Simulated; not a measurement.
## SrCa₃Sn₄O₁₂: 119Sn Mössbauer parameters

Cell: a computed structure from the Materials Project (it need not be an observed phase), taken as it stands.

```cif
data_SrCa3Sn4O12
_symmetry_space_group_name_H-M 'Pm'
_symmetry_Int_Tables_number 6
_cell_length_a 5.6383
_cell_length_b 8.0507
_cell_length_c 5.7684
_cell_angle_alpha 90.000
_cell_angle_beta 90.026
_cell_angle_gamma 90.000
loop_
_atom_site_label
_atom_site_type_symbol
_atom_site_symmetry_multiplicity
_atom_site_Wyckoff_symbol
_atom_site_fract_x
_atom_site_fract_y
_atom_site_fract_z
Sr Sr 1 a 0.4891 0.0000 0.5422
Ca2 Ca 1 a 0.0135 0.0000 0.0503
Ca3 Ca 1 b 0.5106 0.5000 0.4478
Ca4 Ca 1 b 0.9906 0.5000 0.9526
Sn5 Sn 2 c 0.4996 0.2522 0.9987
Sn6 Sn 2 c 0.0003 0.7473 0.4999
O9 O 1 a 0.6026 0.0000 0.9780
O10 O 1 a 0.9188 0.0000 0.4600
O11 O 1 b 0.3979 0.5000 0.0373
O12 O 1 b 0.1041 0.5000 0.5423
O13 O 2 c 0.1953 0.1993 0.8012
O14 O 2 c 0.2949 0.7944 0.2915
O15 O 2 c 0.7986 0.6946 0.2032
O16 O 2 c 0.6977 0.3047 0.7003
```

One atom of each set is listed.

Method: Kohn–Sham DFT, PBE, plane waves and PAW, scalar-relativistic, 420 eV cutoff, Γ-centred 4×3×4 k-points, Fermi–Dirac smearing 0.02 eV.

Isomer shifts (against SnO₂) follow from the electron density at the nucleus, δ = α(ρ − ρ₀), with α = 0.099 mm s⁻¹ a₀³ and ρ₀ = 183191.44 a₀⁻³ from a line fitted to 8 measured compounds at this level of theory (rms miss 0.12 mm/s). ΔE_Q = ½eQV_zz(1 + η²/3)^½ with Q = -0.132 b for the 23.9 keV state.

Problem. Where do the absorption lines lie?

Solution. Sn5 (2 atoms a cell): δ = 0.13, |ΔE_Q| = 0.15 mm/s, a doublet too narrow to resolve, seen as one line at 0.13 mm/s; Sn6 (2 atoms a cell): δ = 0.12, |ΔE_Q| = 0.16 mm/s, a doublet too narrow to resolve, seen as one line at 0.12 mm/s. Sites whose lines lie closer than the usual line width (about 0.8 mm/s) merge into common lines in a spectrum.

Without spin–orbit coupling (the program notes it for Sn) the gradients can shift by some per cent, and by up to a factor of two, as the program warns.

Hardware: 1 thread of Intel Xeon Platinum 8375C CPU @ 2.90GHz (Ice Lake) (x86_64; 16 cores open to the job, memory cap 2.5 GiB, no GPU), a shared host with a load of 0.4 a core. Wall time 61 s, CPU time 60 s, peak memory 0.78 GiB.
